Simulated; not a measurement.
Runs of the program on GaAs. The structure is hexagonal, space group P6_3mc (No. 186). Conventional cell: a = 3.994 Å, b = 3.994 Å, c = 6.586 Å, α = 90.00°, β = 90.00°, γ = 120.00°. Around As (site symmetry 3m) lie 4 Ga at 2.45 to 2.46 Å. Around Ga (site symmetry 3m) lie 4 As at 2.45 to 2.46 Å. Measurements of this composition are mostly on another form, of space group No. 216.

| level | cutoff (eV) | gap on the mesh (eV) | pressure (GPa) | largest force (eV/Å) |
| --- | --- | --- | --- | --- |
| r2SCAN0 | 500 | 2.31 | -1.0 | 0.02 |
| HSE06 | 420 | (b) | 0.7 | 0.02 |
| r2SCANh | 500 | 1.50 | (a) | 0.02 |
| PBEsol0 | 420 | 1.95 | -1.6 | 0.01 |

Alike in all rows: task band structure; potentials or basis built-in PAW; no spin polarisation; cell as given; k mesh 4 × 4 × 2; smearing fermi-dirac 0.05 eV; the mesh is coarse, so values aren't converged.

**Question.** Fill in the values left out.

**Answer.** (a) -0.4; (b) 1.40.

Caveats: all runs use coarse meshes; the PAW data sets come from PBE, with cores solved anew for the run's functional, which leaves a small shift of forces and pressure; the thresholds are loose for stress.

A k mesh can miss the band edges, and the runs leave out spin-orbit coupling on As, Ga.

Wall time of the runs with 4 atoms in the input: PBEsol0 band structure, 9.2 min; r2SCAN0 band structure, 9.9 min; HSE06 band structure, 11 min; r2SCANh band structure, 14 min. They ran on 2 threads of Intel Xeon at 2.5 GHz (Skylake/Cascade Lake). The times give a sense of scale, and aren't a controlled comparison. The hosts were shared, and the program was a development build.
